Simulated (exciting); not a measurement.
# AlP (F-43m) in exciting: reference runs

How does AlP come out in PBE? The cell is run as given and disturbed.

Program: exciting sodium. These are calculated values, not measurements. Logs are shortened: lines on timing, memory, paths and dates and some standing lists are left out, and cuts for length are marked.

**Experimental background.**

From a printed reference work, data compilation, for a bulk crystal of AlP at 4.2 K: band gap 2.505 eV (indirect).

How close the calculation comes is told below.

## 1. The structure

It takes space group F-43m (No. 216, cubic). Conventional cell: a = 5.451 Å, b = 5.451 Å, c = 5.451 Å, α = 90.00°, β = 90.00°, γ = 90.00°. P (site symmetry -43m) has 4 Al at 2.36 Å as nearest neighbours. Al (site symmetry -43m) has 4 P at 2.36 Å as nearest neighbours.

## 2. Single point, PBE

input.xml

```xml
<input>
  <title>AlP</title>
  <structure speciespath="./" tshift="false">
    <crystal scale="1">
      <basevect>0.000000000000 5.150448552668 5.150448552668</basevect>
      <basevect>5.150448552668 0.000000000000 5.150448552668</basevect>
      <basevect>5.150448552668 5.150448552668 0.000000000000</basevect>
    </crystal>
    <species speciesfile="P.xml" rmt="2">
      <atom coord="0.750000000000 0.750000000000 0.750000000000"/>
    </species>
    <species speciesfile="Al.xml" rmt="2">
      <atom coord="0.000000000000 0.000000000000 0.000000000000"/>
    </species>
  </structure>
  <groundstate do="fromscratch" ngridk="8 8 8" rgkmax="7.5" gmaxvr="14" lmaxapw="10" lmaxmat="10" lmaxvr="8" xctype="GGA_PBE" stype="Fermi Dirac" swidth="0.00183747" nempty="10" ValenceRelativity="iora*" epsengy="1e-05" epspot="1e-05" maxscl="60" tforce="true" outputlevel="normal"/>
</input>
```

Potentials or basis: all-electron LAPW+lo, shipped species files, valence relativity iora*.

Command:

```console
OMP_NUM_THREADS=1 exciting_smp
```

INFO.OUT:

```text
================================================================================
EXCITING SODIUM started
[... 10 lines left out ...]

 Lattice vectors (cartesian) :
      0.0000000000      5.1504485527      5.1504485527
      5.1504485527      0.0000000000      5.1504485527
      5.1504485527      5.1504485527      0.0000000000

 Reciprocal lattice vectors (cartesian) :
     -0.6099648645      0.6099648645      0.6099648645
      0.6099648645     -0.6099648645      0.6099648645
      0.6099648645      0.6099648645     -0.6099648645

 Unit cell volume                           :     273.2531366461
 Brillouin zone volume                      :       0.9077671220

 Species :    1 (P)
     parameters loaded from                 :    P.xml
     name                                   :    phosphorus
     nuclear charge                         :     -15.00000000
     electronic charge                      :      15.00000000
     atomic mass                            :   56461.71408000
     muffin-tin radius                      :       2.00000000
     # of radial points in muffin-tin       :     300

     atomic positions (lattice) :
       1 :   0.75000000  0.75000000  0.75000000

 Species :    2 (Al)
     parameters loaded from                 :    Al.xml
     name                                   :    aluminium
     nuclear charge                         :     -13.00000000
     electronic charge                      :      13.00000000
     atomic mass                            :   49184.33493000
     muffin-tin radius                      :       2.00000000
     # of radial points in muffin-tin       :     300

     atomic positions (lattice) :
       1 :   0.00000000  0.00000000  0.00000000

 Total number of atoms per unit cell        :       2

 Spin treatment                             :    spin-unpolarised

 Number of Bravais lattice symmetries       :      48
 Number of crystal symmetries               :      24

 k-point grid                               :       8    8    8
 Total number of k-points                   :      43
 k-point set is reduced with crystal symmetries

 R^MT_min * |G+k|_max (rgkmax)              :       7.50000000
 Species with R^MT_min                      :       1 (P)
 Maximum |G+k| for APW functions            :       3.75000000
 Maximum |G| for potential and density      :      14.00000000

 G-vector grid sizes                        :      36    36    36
 Total number of G-vectors                  :   12627

 Maximum angular momentum used for
     APW functions                          :      10
     computing H and O matrix elements      :      10
     potential and density                  :       8
     inner part of muffin-tin               :       2

 Total nuclear charge                       :     -28.00000000
 Total electronic charge                    :      28.00000000
 Total core charge                          :      14.00000000
 Total valence charge                       :      14.00000000

 Number of empty states                     :      10
 Total number of valence states             :      18

 Maximum Hamiltonian size                   :     270
 Maximum number of plane-waves              :     259
 Total number of local-orbitals             :      11

 Exchange-correlation type                  :      20
[... 23 lines left out ...]
+ SCF iteration number :    1                                                  +
++++++++++++++++++++++++++++++++++++++++++++++++++++++++++++++++++++++++++++++++
 Total energy                               :      -586.77322277
 _______________________________________________________________
 Fermi energy                               :         0.16890666
 Kinetic energy                             :       585.79712151
 Coulomb energy                             :     -1130.61701438
 Exchange energy                            :       -40.86800967
 Correlation energy                         :        -1.08532023

 DOS at Fermi energy (states/Ha/cell)       :         0.00000000

 Electron charges :
     core                                   :        14.00000000
     core leakage                           :         0.00235770
     valence                                :        14.00000000
     interstitial                           :         4.08903177
     charge in muffin-tin spheres :
                  atom     1     P          :        13.07099491
                  atom     2    Al          :        10.83997332
     total charge in muffin-tins            :        23.91096823
     total charge                           :        28.00000000

 Estimated fundamental gap                  :         0.08293886
        valence-band maximum at    1      0.0000  0.0000  0.0000
     conduction-band minimum at   27      0.5000  0.5000  0.0000

++++++++++++++++++++++++++++++++++++++++++++++++++++++++++++++++++++++++++++++++
+ SCF iteration number :    2                                                  +
++++++++++++++++++++++++++++++++++++++++++++++++++++++++++++++++++++++++++++++++
 Total energy                               :      -585.87779297
 _______________________________________________________________
 Fermi energy                               :         0.17651909
 Kinetic energy                             :       586.25213313
 Coulomb energy                             :     -1130.21887807
 Exchange energy                            :       -40.82445158
 Correlation energy                         :        -1.08659645

 DOS at Fermi energy (states/Ha/cell)       :         0.00000007

 Electron charges :
     core                                   :        14.00000000
     core leakage                           :         0.00236886
     valence                                :        14.00000000
     interstitial                           :         4.15584151
     charge in muffin-tin spheres :
                  atom     1     P          :        12.96571976
                  atom     2    Al          :        10.87843872
     total charge in muffin-tins            :        23.84415849
     total charge                           :        28.00000000
[... 340 lines left out ...]
++++++++++++++++++++++++++++++++++++++++++++++++++++++++++++++++++++++++++++++++
+ SCF iteration number :   13                                                  +
++++++++++++++++++++++++++++++++++++++++++++++++++++++++++++++++++++++++++++++++
 Total energy                               :      -584.96688163
 _______________________________________________________________
 Fermi energy                               :         0.18659038
 Kinetic energy                             :       586.69101168
 Coulomb energy                             :     -1129.79077601
 Exchange energy                            :       -40.77885775
 Correlation energy                         :        -1.08825955

 DOS at Fermi energy (states/Ha/cell)       :         0.00000226

 Electron charges :
     core                                   :        14.00000000
     core leakage                           :         0.00236156
     valence                                :        14.00000000
     interstitial                           :         4.23368882
     charge in muffin-tin spheres :
                  atom     1     P          :        12.85733940
                  atom     2    Al          :        10.90897179
     total charge in muffin-tins            :        23.76631118
     total charge                           :        28.00000000

 Estimated fundamental gap                  :         0.05794638
        valence-band maximum at    1      0.0000  0.0000  0.0000
     conduction-band minimum at   27      0.5000  0.5000  0.0000

 RMS change in effective potential (target) :  0.798548E-09  ( 0.100000E-04)
 Absolute change in total energy   (target) :  0.705688E-08  ( 0.100000E-04)
 Charge distance                   (target) :  0.390367E-09  ( 0.100000E-04)
 Abs. change in max-nonIBS-force   (target) :   0.00000      ( 0.500000E-04)

++++++++++++++++++++++++++++++++++++++++++++++++++++++++++++++++++++++++++++++++
| Convergency criteria checked for the last 2 iterations                       +
| Convergence targets achieved. Performing final SCF iteration                 +
++++++++++++++++++++++++++++++++++++++++++++++++++++++++++++++++++++++++++++++++
 Total energy                               :      -584.96688164
 _______________________________________________________________
 Fermi energy                               :         0.18659038
 Kinetic energy                             :       586.69101168
 Coulomb energy                             :     -1129.79077602
 Exchange energy                            :       -40.77885775
 Correlation energy                         :        -1.08825955

 DOS at Fermi energy (states/Ha/cell)       :         0.00000226

 Electron charges :
     core                                   :        14.00000000
     core leakage                           :         0.00236156
     valence                                :        14.00000000
     interstitial                           :         4.23368882
     charge in muffin-tin spheres :
                  atom     1     P          :        12.85733940
                  atom     2    Al          :        10.90897179
     total charge in muffin-tins            :        23.76631118
     total charge                           :        28.00000000

 Estimated fundamental gap                  :         0.05794638
        valence-band maximum at    1      0.0000  0.0000  0.0000
     conduction-band minimum at   27      0.5000  0.5000  0.0000

++++++++++++++++++++++++++++++++++++++++++++++++++++++++++++++++++++++++++++++++
+ Self-consistent loop stopped                                                 +
++++++++++++++++++++++++++++++++++++++++++++++++++++++++++++++++++++++++++++++++
 STATE.OUT is written

--------------------------------------------------------------------------------
- Writing atomic positions and forces                                          -
--------------------------------------------------------------------------------

 Atomic positions (lattice) :
 atom     1   P  :     0.75000000    0.75000000    0.75000000
 atom     2  Al  :     0.00000000    0.00000000    0.00000000

 Total atomic forces including IBS (cartesian) :
 atom     1   P  :     0.00000000    0.00000000    0.00000000
 atom     2  Al  :    -0.00000000    0.00000000    0.00000000

 Atomic force components including IBS (cartesian) :
 atom     1   P  :     0.00000000    0.00000000   -0.00000000   HF force
                 :    -0.00000000    0.00000000   -0.00000000   core correction
                 :    -0.00000000    0.00000000    0.00000000   IBS correction
 atom     2  Al  :    -0.00000000   -0.00000000    0.00000000   HF force
                 :     0.00000000   -0.00000000    0.00000000   core correction
                 :     0.00000000   -0.00000000   -0.00000000   IBS correction

********************************************************************************
* Groundstate module stopped                                                   *
********************************************************************************

================================================================================
| EXCITING SODIUM stopped                                                      =
================================================================================
```

Wall time 49 s (1 thread of Arm Neoverse V2, shared host); peak memory 0.13 GiB.

What came out:

```
Free energy                                       : -15917.7598 eV
Band gap on the k mesh                            : 1.58 eV, indirect (least direct gap 3.34 eV)
All electrons inside the program's atomic spheres : P 12.86; Al 10.91 (radii P 2.0, Al 2.0 bohr)
```

Levels at points of the mesh, in eV from the valence-band top:
```
           k point  band 5  band 6  band 7  band 8  band 9  band 10
(0.00, 0.00, 0.00)    0.00    0.00    0.00    3.34    4.57     4.57
(0.50, 0.00, 0.00)   -5.55   -0.77   -0.77    2.83    4.82     4.82
(0.50, 0.50, 0.00)   -5.32   -2.11   -2.11    1.58    2.47    11.11
```

## 3. Single point, PBE (atoms moved at random, drawn with an rms of 0.05 Å)

input.xml

```xml
<input>
  <title>AlP</title>
  <structure speciespath="./" tshift="false">
    <crystal scale="1">
      <basevect>0.000000000000 5.150448552668 5.150448552668</basevect>
      <basevect>5.150448552668 0.000000000000 5.150448552668</basevect>
      <basevect>5.150448552668 5.150448552668 0.000000000000</basevect>
    </crystal>
    <species speciesfile="P.xml" rmt="2">
      <atom coord="0.767550000000 0.748622000000 0.730921000000"/>
    </species>
    <species speciesfile="Al.xml" rmt="2">
      <atom coord="0.003879000000 -0.008762000000 -0.001510000000"/>
    </species>
  </structure>
  <groundstate do="fromscratch" ngridk="8 8 8" rgkmax="7.5" gmaxvr="14" lmaxapw="10" lmaxmat="10" lmaxvr="8" xctype="GGA_PBE" stype="Fermi Dirac" swidth="0.00183747" nempty="10" ValenceRelativity="iora*" epsengy="1e-05" epspot="1e-05" maxscl="60" tforce="true" outputlevel="normal"/>
  <properties>
    <chargedensityplot>
      <plot3d>
        <box grid="20 20 20">
          <origin coord="0 0 0"/>
          <point coord="1 0 0"/>
          <point coord="0 1 0"/>
          <point coord="0 0 1"/>
        </box>
      </plot3d>
    </chargedensityplot>
    <elfplot>
      <plot3d>
        <box grid="20 20 20">
          <origin coord="0 0 0"/>
          <point coord="1 0 0"/>
          <point coord="0 1 0"/>
          <point coord="0 0 1"/>
        </box>
      </plot3d>
    </elfplot>
    <exccplot>
      <plot3d>
        <box grid="20 20 20">
          <origin coord="0 0 0"/>
          <point coord="1 0 0"/>
          <point coord="0 1 0"/>
          <point coord="0 0 1"/>
        </box>
      </plot3d>
    </exccplot>
  </properties>
</input>
```

Potentials or basis: all-electron LAPW+lo, shipped species files, valence relativity iora*.

Command:

```console
OMP_NUM_THREADS=1 exciting_smp
```

INFO.OUT:

```text
================================================================================
EXCITING SODIUM started
All units are atomic (Hartree, Bohr, etc.)
================================================================================

********************************************************************************
* Ground-state run starting from atomic densities                              *
********************************************************************************

++++++++++++++++++++++++++++++++++++++++++++++++++++++++++++++++++++++++++++++++
+ Starting initialization                                                      +
++++++++++++++++++++++++++++++++++++++++++++++++++++++++++++++++++++++++++++++++

 Lattice vectors (cartesian) :
      0.0000000000      5.1504485527      5.1504485527
      5.1504485527      0.0000000000      5.1504485527
      5.1504485527      5.1504485527      0.0000000000

 Reciprocal lattice vectors (cartesian) :
     -0.6099648645      0.6099648645      0.6099648645
      0.6099648645     -0.6099648645      0.6099648645
[... 489 lines left out ...]
 Exchange energy                            :       -40.77924727
 Correlation energy                         :        -1.08828787
[... 14 lines left out ...]
 Estimated fundamental gap                  :         0.05146648
        valence-band maximum at    1      0.0000  0.0000  0.0000
     conduction-band minimum at   37      0.5000  0.5000  0.0000

++++++++++++++++++++++++++++++++++++++++++++++++++++++++++++++++++++++++++++++++
+ Self-consistent loop stopped                                                 +
++++++++++++++++++++++++++++++++++++++++++++++++++++++++++++++++++++++++++++++++
 STATE.OUT is written

--------------------------------------------------------------------------------
- Writing atomic positions and forces                                          -
--------------------------------------------------------------------------------

 Atomic positions (lattice) :
 atom     1   P  :     0.76755000    0.74862200    0.73092100
 atom     2  Al  :     0.00387900    0.99123800    0.99849000

 Total atomic forces including IBS (cartesian) :
 atom     1   P  :     0.00603284    0.00316610   -0.01183482
 atom     2  Al  :    -0.00603284   -0.00316610    0.01183482

 Atomic force components including IBS (cartesian) :
 atom     1   P  :     0.00315583    0.00145726   -0.00656930   HF force
                 :     0.00179504    0.00113755   -0.00329405   core correction
                 :     0.00108196    0.00057129   -0.00197147   IBS correction
 atom     2  Al  :    -0.00315583   -0.00145726    0.00656930   HF force
                 :    -0.00179504   -0.00113755    0.00329405   core correction
                 :    -0.00108196   -0.00057129    0.00197147   IBS correction

********************************************************************************
* Groundstate module stopped                                                   *
********************************************************************************

================================================================================
| EXCITING SODIUM stopped                                                      =
================================================================================
```

It took 8.7 min on 1 thread of Arm Neoverse V2, shared host; peak memory 0.15 GiB.

Results:

```
Free energy                                       : -15917.7374 eV
Largest force                                     : 0.702 eV/Å
Band gap on the k mesh                            : 1.40 eV, indirect (least direct gap 3.18 eV)
All electrons inside the program's atomic spheres : P 12.86; Al 10.91 (radii P 2.0, Al 2.0 bohr)
```

Forces on the atoms (eV/Å):
```
P    0.310  0.163 -0.609
Al  -0.310 -0.163  0.609
```

A k mesh can miss the band edges.

## 4. Against experiment

Step 2. Measured gap of AlP: 2.505 eV (indirect; 4.2 K; a printed reference work, data compilation). This calculation gives 1.58 eV (-0.93 eV). The value is that of PBE on a finite k mesh, which can miss the band edges, without temperature or zero-point motion. Semilocal functionals fall short of measured gaps as a rule.
